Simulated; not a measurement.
# What DFT gives for TiNCl

```xyz
6
Lattice="3.9419 0.0000 0.0000 0.0000 3.2621 0.0000 0.0000 0.0000 7.8128" Properties=species:S:1:pos:R:3 pbc="T T T"
Cl    0.0000    0.0000    2.5782
Cl    1.9710    1.6310    5.2345
N     0.0000    0.0000    7.4221
N     1.9710    1.6310    0.3906
Ti    0.0000    1.6310    0.7813
Ti    1.9710    0.0000    7.0315
```

Level: PBE, spin-orbit coupling; 420 eV; 6×7×3 Γ-centred mesh; fermi-dirac occupations (width 0.0375 eV); the program, fixed geometry.

The state carries no moments; the state need not be the lowest.

What is the character of the valence top and the conduction bottom?

Within 0.7 eV of the edges, the states project mainly on N p (80 %) and Ti d (15 %) below the gap and on Ti d (83 %) above it.

Metal or insulator? Give the gap.

The gap is 0.61 eV, direct at the points sampled.

Is it stable against the elements?

-1.56 eV an atom against the elements' usual phases (free molecules for gases, crystals otherwise, with no correction for O₂ or N₂), so it is bound against them; other compounds may still compete. Relaxing would lower it.

How is the charge shared?

Bader charges in e: Ti +2.00, N -1.41, Cl -0.59. In the mean Ti gives up most and N takes most.

Origin: a database entry at a rescaled volume. Caveats: the SCF threshold is loose for a stress.

Run time: the run behind this (6 atoms in its input) took 69 s of wall time on 2 threads (processor not recorded). The program was a development build.
